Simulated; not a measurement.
The cell is H4NBr (P4/nmm) from a database of computed structures; cell and atoms were relaxed with r2SCAN+rVV10. It is tetragonal, P4/nmm (No. 129); a = 5.663 Å, c = 4.021 Å in the conventional setting, 10.74 Å³ an atom. H has 1 N at 1.03 Å and 1 Br at 2.39 Å; Br has 4 H at 2.39 Å; N has 4 H at 1.03 Å.

```
H Br N
1.0
     5.66278    0.00000    0.00000
     0.00000    5.66278    0.00000
     0.00000    0.00000    4.02070
H Br N
8 2 2
Direct
  0.00000 0.85092 0.85195
  0.00000 0.14908 0.85195
  0.35092 0.50000 0.85195
  0.64908 0.50000 0.85195
  0.14908 0.00000 0.14805
  0.50000 0.64908 0.14805
  0.50000 0.35092 0.14805
  0.85092 0.00000 0.14805
  0.00000 0.50000 0.52178
  0.50000 0.00000 0.47822
  0.00000 0.00000 0.00000
  0.50000 0.50000 0.00000
```

3 runs of the program on this cell differ in the functional (and in the settings that go with it). Levels are in eV from each run's valence top; v1 is the last filled band, c1 the first empty one.

Run A, mean stress +0.9 GPa (compression positive):

| point | v2 | v1 | c1 | c2 |
| --- | --- | --- | --- | --- |
| Γ | -0.06 | 0.00 | 5.60 | 6.88 |
| X | -0.10 | -0.10 | 7.43 | 7.43 |
| M | -0.17 | -0.17 | 8.50 | 8.50 |
| Z | -0.18 | -0.18 | 8.46 | 9.22 |

Run B, mean stress +0.5 GPa (compression positive):

| point | v2 | v1 | c1 | c2 |
| --- | --- | --- | --- | --- |
| Γ | -0.05 | 0.00 | 4.95 | 6.18 |
| X | -0.09 | -0.09 | 6.75 | 6.75 |
| M | -0.17 | -0.17 | 7.90 | 7.90 |
| Z | -0.18 | -0.18 | 7.85 | 8.52 |

Run C, mean stress +0.8 GPa (compression positive):

| point | v2 | v1 | c1 | c2 |
| --- | --- | --- | --- | --- |
| Γ | -0.06 | 0.00 | 6.30 | 7.61 |
| X | -0.10 | -0.10 | 8.16 | 8.16 |
| M | -0.18 | -0.18 | 9.23 | 9.23 |
| Z | -0.19 | -0.19 | 9.18 | 9.96 |

Problem. Match the runs to r2SCAN, HSE06, PBE0.

Solution. A is HSE06, B is r2SCAN, C is PBE0. In order of the gap: r2SCAN 4.95, HSE06 5.60, PBE0 6.30 eV.

The values are computed, spin-unpolarised, and not measurements.

The runs are scalar-relativistic, without spin-orbit coupling.

The stress of a hybrid is loosely converged in these runs.

The meshes of the hybrids are coarse, so their gaps aren't converged to the digits shown.

Run times: 6 timed runs behind this (inputs of 12 atoms) needed 16 to 82 s of wall time each (median 31 s), on one NVIDIA H100 GPU, with 2 threads of AMD EPYC 7R13 (Zen 3). Of these: r2SCAN single point, 16 s; PBE band structure, 17 s; r2SCAN+rVV10 relaxation, 33 s; PBE0 single point, 42 s; HSE06 single point, 82 s. This isn't a like-for-like benchmark. The hosts were shared with other jobs. The program was a development build.
